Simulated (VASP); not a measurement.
# MgTe: how does this run end? (energy difference of two geometries)

MgTe, F-43m (no. 216), 2 atoms in the cell. PBE, energy difference of two geometries; PAW potentials Te, Mg (PBE set).

INCAR:
```
ALGO = Normal
EDIFF = 1E-6
EFERMI = MIDGAP
ENCUT = 260
GGA = PE
GGA_COMPAT = F
ISIF = 2
ISMEAR = 0
LASPH = T
LCHARG = F
LREAL = F
LWAVE = F
NELM = 7
PREC = Accurate
SIGMA = 0.03
```

KPOINTS:
```
Automatic mesh
0
Gamma
  6 6 6
  0 0 0
```

POSCAR:
```
MgTe
1.0
    0.0000000000      3.2319988239      3.2319988239
    3.2319988239      0.0000000000      3.2319988239
    3.2319988239      3.2319988239      0.0000000000
Te Mg
1 1
Direct
    0.2500000000      0.2500000000      0.2500000000
    0.0000000000      0.0000000000      0.0000000000
```

Commands:
```
cat potpaw_PBE.64/Te/POTCAR potpaw_PBE.64/Mg/POTCAR > POTCAR
mpirun -np 1 vasp_std > vasp.out
```

## Answer

The electronic loop stops at its limit of 7 steps (NELM) without converging; the working input needs 13.

Cause: too few electronic steps. NELM ends the electronic loop before EDIFF is reached. The energy and forces of such a run aren't to be used.

Changes that mend it:
```
- NELM = 7
+ NELM = 120
```

Cost: 3 timed runs behind this (inputs of 2 atoms; 1 unconverged or failed) lasted 3.2 s to 8.3 min of wall time each, on one MPI rank of Intel Xeon Platinum 8488C (Sapphire Rapids). For example: PBE relaxation, 8.3 min. The hosts were shared with other jobs.
